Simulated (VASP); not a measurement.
# Li2O (Fm-3m) in VASP: single point with r2SCAN

Aim: the single point of Li2O with r2SCAN.

All numbers are computed with VASP 6.6.1; they aren't measurements. Logs are shortened: lines on timing, memory, paths and dates and some standing lists are left out, and cuts for length are marked.

### Step 1. The crystal as given

Symmetry: Fm-3m, No. 225, cubic system. The conventional cell has a = 4.610 Å, b = 4.610 Å, c = 4.610 Å, α = 90.00°, β = 90.00°, γ = 90.00°. Li (site symmetry -43m) is surrounded by 4 O at 2.00 Å. O (site symmetry m-3m) is surrounded by 8 Li at 2.00 Å.

### Step 2. Single point, r2SCAN

Contents of POSCAR:

```
Li2O
1.0
    0.0000000000      2.3050000000      2.3050000000
    2.3050000000      0.0000000000      2.3050000000
    2.3050000000      2.3050000000      0.0000000000
Li O
2 1
Direct
    0.2500000000      0.2500000000      0.2500000000
    0.7500000000      0.7500000000      0.7500000000
    0.0000000000      0.0000000000      0.0000000000
```

Contents of INCAR.step1:

```
ALGO = Normal ; EDIFF = 1E-4
ENCUT = 520 ; GGA = PE
ISMEAR = 0 ; LASPH = True
LCHARG = False ; LREAL = False
LWAVE = True ; NBANDS = 13
NELM = 80 ; PREC = Accurate
SIGMA = 0.01
```

Contents of INCAR.step2:

```
ALGO = Normal ; EDIFF = 1E-6
ENCUT = 520 ; ISIF = 2
ISMEAR = 0 ; ISTART = 1
LASPH = True ; LCHARG = False
LMIXTAU = True ; LREAL = False
LWAVE = False ; METAGGA = R2SCAN
NBANDS = 13 ; NELM = 80
PREC = Accurate ; SIGMA = 0.01
```

Contents of KPOINTS:

```
k-points
0
Gamma
  8 8 8
```

Potentials or basis: VASP PAW PBE potentials, release 64 (Li_sv, O).

On the command line:

```
$ cat potpaw_PBE.64/Li_sv/POTCAR potpaw_PBE.64/O/POTCAR > POTCAR
$ cp INCAR.step1 INCAR
$ mpirun -np 1 vasp_std > vasp.out
$ cp INCAR.step2 INCAR
$ mpirun -np 1 vasp_std > vasp.out
```

OUTCAR:

```text
EDIFF = 1E-6
   ENCUT = 520
   ISIF = 2
   ISMEAR = 0
   ISTART = 1
   LASPH = True
   LREAL = False
   METAGGA = R2SCAN
   NELM = 80
   PREC = Accurate

 ion  position               nearest neighbor table
   1  0.250  0.250  0.250-   3 2.00   3 2.00   3 2.00   3 2.00   2 2.31   2 2.31   2 2.31   2 2.31
                             2 2.31   2 2.31
   2  0.750  0.750  0.750-   3 2.00   3 2.00   3 2.00   3 2.00   1 2.31   1 2.31   1 2.31   1 2.31
                             1 2.31   1 2.31
   3  0.000  0.000  0.000-   1 2.00   2 2.00   2 2.00   2 2.00   2 2.00   1 2.00   1 2.00   1 2.00

  LATTYP: Found a face centered cubic cell.
 ALAT       =     4.6100000000

  Lattice vectors:

 A1 = (   0.0000000000,   2.3050000000,   2.3050000000)
 A2 = (   2.3050000000,   0.0000000000,   2.3050000000)
 A3 = (   2.3050000000,   2.3050000000,   0.0000000000)

Analysis of symmetry for initial positions (statically):
=====================================================================
 Subroutine PRICEL returns:
 Original cell was already a primitive cell.

 Routine SETGRP: Setting up the symmetry group for a
 face centered cubic supercell.

 Subroutine GETGRP returns: Found 48 space group operations
 (whereof 48 operations were pure point group operations)
 out of a pool of 48 trial point group operations.

The static configuration has the point symmetry O_h .

Analysis of symmetry for dynamics (positions and initial velocities):
=====================================================================
 Subroutine PRICEL returns:
 Original cell was already a primitive cell.

 Routine SETGRP: Setting up the symmetry group for a
 face centered cubic supercell.

 Subroutine GETGRP returns: Found 48 space group operations
 (whereof 48 operations were pure point group operations)
 out of a pool of 48 trial point group operations.

The dynamic configuration has the point symmetry O_h .

 Subroutine INISYM returns: Found 48 space group operations
 (whereof 48 operations are pure point group operations),
 and found     1 'primitive' translations

----------------------------------------------------------------------------------------

                                     Primitive cell

  volume of cell :      24.4930

  direct lattice vectors                    reciprocal lattice vectors
     0.000000000  2.305000000  2.305000000    -0.216919740  0.216919740  0.216919740
     2.305000000  0.000000000  2.305000000     0.216919740 -0.216919740  0.216919740
     2.305000000  2.305000000  0.000000000     0.216919740  0.216919740 -0.216919740

  length of vectors
     3.259762261  3.259762261  3.259762261     0.375716010  0.375716010  0.375716010

  position of ions in fractional coordinates (direct lattice)
     0.250000000  0.250000000  0.250000000
     0.750000000  0.750000000  0.750000000
     0.000000000  0.000000000  0.000000000

  ion indices of the primitive-cell ions
   primitive index   ion index
                 1           1
                 2           2
                 3           3

----------------------------------------------------------------------------------------

 KPOINTS: k-points

Automatic generation of k-mesh.
 Grid dimensions read from file:
 generate k-points for:    8    8    8

 Generating k-lattice:

  Cartesian coordinates                     Fractional coordinates (reciprocal lattice)
    -0.027114967  0.027114967  0.027114967     0.125000000  0.000000000  0.000000000
     0.027114967 -0.027114967  0.027114967     0.000000000  0.125000000  0.000000000
     0.027114967  0.027114967 -0.027114967     0.000000000  0.000000000  0.125000000

  Length of vectors
     0.046964501  0.046964501  0.046964501

  Shift w.r.t. Gamma in fractional coordinates (k-lattice)
     0.000000000  0.000000000  0.000000000

 Subroutine IBZKPT returns following result:
 ===========================================

 Found     29 irreducible k-points:

 Following reciprocal coordinates:
            Coordinates               Weight
  0.000000  0.000000  0.000000      1.000000
  0.125000  0.000000  0.000000      8.000000
  0.250000  0.000000  0.000000      8.000000
  0.375000  0.000000  0.000000      8.000000
  0.500000  0.000000  0.000000      4.000000
  0.125000  0.125000  0.000000      6.000000
[... 16 lines left out ...]
  0.500000  0.250000  0.125000     48.000000
 -0.375000  0.250000  0.125000     24.000000
 [... further k-points ...]
   k-points           NKPTS =     29   k-points in BZ     NKDIM =     29   number of bands    NBANDS=     13
   number of dos      NEDOS =    301   number of ions     NIONS =      3
   total plane-waves  NPLWV =  13824
   dimension x,y,z NGX =    24 NGY =   24 NGZ =   24
   dimension x,y,z NGXF=    48 NGYF=   48 NGZF=   48
   ions per type =               2   1
   NGX,Y,Z   is equivalent  to a cutoff of  12.24, 12.24, 12.24 a.u.
   NGXF,Y,Z  is equivalent  to a cutoff of  24.48, 24.48, 24.48 a.u.
 SYSTEM =  unknown system
   PREC   = accura    normal or accurate (medium, high low for compatibility)
   ISTART =      1    job   : 0-new  1-cont  2-samecut
   ICHARG =      0    charge: 1-file 2-atom 10-const
   ISPIN  =      1    spin polarized calculation?
   LNONCOLLINEAR =      F non collinear calculations
   LSORBIT =      F    spin-orbit coupling
   LASPH  =      T    aspherical Exc in radial PAW
   ENCUT  =  520.0 eV  38.22 Ry    6.18 a.u.   6.06  6.06  6.06*2*pi/ulx,y,z
   NELM   =     80;   NELMIN=  2; NELMDL=  0     # of ELM steps
   EDIFF  = 0.1E-05   stopping-criterion for ELM
   LREAL  =      F    real-space projection
   EDIFFG = 0.1E-04   stopping-criterion for IOM
   NSW    =      0    number of steps for IOM
   IBRION =     -1    ionic relax: 0-MD 1-quasi-New 2-CG
   NFREE  =      0    steps in history (QN), initial steepest desc. (CG)
   ISIF   =      2    stress and relaxation
   ISYM   =      2    0-nonsym 1-usesym 2-fastsym
   POTIM  = 0.5000    time-step for ionic-motion
   TEBEG  =    0.0;   TEEND  =   0.0 temperature during run
   PSTRESS=    0.0 pullay stress
   NELECT =      12.0000    total number of electrons
   NUPDOWN=      -1.0000    fix difference up-down
   EMIN   =  10.00;   EMAX   =-10.00  energy-range for DOS
   EFERMI =   0.00;   METHOD = LEGACY
   ISMEAR =     0;   SIGMA  =   0.01  broadening in eV -4-tet -1-fermi 0-gaus
   EFERMI_NEDOS =   21; number of points for ismear=-14 and -15
   IALGO  =     38    algorithm
   IMIX   =      4    mixing-type and parameters
     AMIX     =   0.40;   BMIX     =  1.00
     AMIX_MAG =   1.60;   BMIX_MAG =  1.00
  volume/ion in A,a.u.               =       8.16        55.10
  Fermi-wavevector in a.u.,A,eV,Ry     =   1.290588  2.438858 22.662103  1.665618
  Thomas-Fermi vector in A             =   2.422410
   LORBIT       =      0    0 simple, 1 ext, 2 COOP (PROOUT), +10 PAW based schemes
   METAGGA = R2SCAN    functional components
   LHFCALC =     F    Hartree Fock is set to
   AEXX    =    0.0000 exact exchange contribution
   IVDW    =     0    specifies the selected vdW correction
   LEPSILON=     F    determine dielectric tensor
   LRPA    =     F    only Hartree local field effects (RPA)
 non-spin polarized calculation
 Gauss-broadening in eV      SIGMA  =   0.01
  energy-cutoff  :      520.00
  volume of cell :       24.49
 maximum number of plane-waves:       684
   NGX = 13   NGY = 13   NGZ = 13

 number of electron      11.9999977 magnetization

 Free energy of the ion-electron system (eV)
  ---------------------------------------------------
  ext. energy  EPLUGINS =         0.00000000
  ---------------------------------------------------
  free energy    TOTEN  =       -16.82810575 eV

  energy without entropy =      -16.82810575  energy(sigma->0) =      -16.82810575

 E-fermi :   1.0479     XC(G=0): -10.2990

 val. band max:        0.9706683506   @ k =   0.0000   0.0000   0.0000
 cond. band min:       6.6482844146   @ k =   0.5000   0.5000   0.0000
 fundamental gap:      5.6776160640
 Fermi energy:         1.0478567410

 k-point     1 :       0.0000    0.0000    0.0000
  band No.  band energies     occupation
      1     -43.3124      2.00000
      2     -42.9870      2.00000
      3     -15.4121      2.00000
      4       0.9706      2.00000
      5       0.9706      2.00000
      6       0.9707      2.00000
      7       7.1131      0.00000
      8      14.1053      0.00000
      9      14.1053      0.00000
     10      14.1061      0.00000
     11      21.2400      0.00000
     12      21.2400      0.00000
     13      21.2407      0.00000

 k-point     2 :       0.1250    0.0000    0.0000
  band No.  band energies     occupation
      1     -43.2978      2.00000
      2     -42.9976      2.00000
      3     -15.3850      2.00000
      4       0.4766      2.00000
      5       0.8990      2.00000
      6       0.8991      2.00000
      7       7.5225      0.00000
      8      14.1187      0.00000
      9      14.3233      0.00000
     10      14.3240      0.00000
     11      19.7571      0.00000
     12      19.7577      0.00000
     13      21.7776      0.00000

 k-point     3 :       0.2500    0.0000    0.0000
  band No.  band energies     occupation
      1     -43.2575      2.00000
      2     -43.0282      2.00000
      3     -15.3158      2.00000
      4      -0.5499      2.00000
      5       0.7356      2.00000
      6       0.7356      2.00000
      7       8.5283      0.00000
      8      13.8682      0.00000
      9      14.5348      0.00000
     10      14.5355      0.00000
     11      18.9647      0.00000
     12      18.9653      0.00000
     13      23.1351      0.00000
[... 305 lines left out ...]
 k-point    23 :       0.5000    0.2500    0.1250
  band No.  band energies     occupation
      1     -43.1848      2.00000
      2     -43.0856      2.00000
      3     -15.2089      2.00000
      4      -1.2110      2.00000
      5      -0.0528      2.00000
      6       0.3328      2.00000
      7       9.2501      0.00000
      8      12.7727      0.00000
      9      15.2486      0.00000
     10      15.6708      0.00000
     11      18.1149      0.00000
     12      21.7900      0.00000
     13      24.9277      0.00000

 k-point    24 :      -0.3750    0.2500    0.1250
  band No.  band energies     occupation
      1     -43.1339      2.00000
      2     -43.1333      2.00000
      3     -15.1836      2.00000
      4      -1.4561      2.00000
      5      -0.0240      2.00000
      6       0.1654      2.00000
      7       9.7147      0.00000
      8      12.2998      0.00000
      9      15.1688      0.00000
     10      15.5961      0.00000
     11      19.9766      0.00000
     12      20.3728      0.00000
     13      25.5962      0.00000

 [... further k-points ...]
[... 5 lines left out ...]
  --------------------------------------------------------------------------------------
  -------------------------------------------------------------------------------------
  Total       -0.3404435     -0.3404435     -0.3404435      0.0000000      0.0000000     -0.0000000
  in kB      -22.2696217    -22.2696217    -22.2696217      0.0000000      0.0000000     -0.0000000
  external PRESSURE =     -22.2696217 kB  Pullay stress =       0.0000000 kB

 VOLUME and BASIS-vectors are now :
 -----------------------------------------------------------------------------
  energy-cutoff  :      520.00
  volume of cell :       24.49
      direct lattice vectors                 reciprocal lattice vectors
     0.000000000  2.305000000  2.305000000    -0.216919740  0.216919740  0.216919740
     2.305000000  0.000000000  2.305000000     0.216919740 -0.216919740  0.216919740
     2.305000000  2.305000000  0.000000000     0.216919740  0.216919740 -0.216919740

 POSITION                                       TOTAL-FORCE (eV/Angst)
 -----------------------------------------------------------------------------------
      1.15250      1.15250      1.15250        -0.000000     -0.000000     -0.000000
      3.45750      3.45750      3.45750         0.000000      0.000000      0.000000
      0.00000      0.00000      0.00000         0.000000      0.000000     -0.000000
 -----------------------------------------------------------------------------------
    total drift:                               -0.000000      0.000000      0.000000

  FREE ENERGIE OF THE ION-ELECTRON SYSTEM (eV)
  ---------------------------------------------------
  free  energy   TOTEN  =       -16.8281057526 eV

  energy  without entropy=      -16.8281057526  energy(sigma->0) =      -16.82810575
```

Run time: 43 s. Hardware: 1 thread of Intel Xeon Platinum 8375C at 2.90GHz (Ice Lake), shared host; peak memory 0.14 GiB.

Results:

* Free energy: -16.8281 eV
* Band gap on the k mesh: 5.68 eV, indirect (least direct gap 6.14 eV)

Caveat: the cutoff is under 1.25 times the usual one of these potentials, so pressure, stress and relaxed cells hold a basis-set (Pulay) error; the PAW data sets were made with another functional, which shifts forces and pressure a little. A k mesh can miss the band edges.
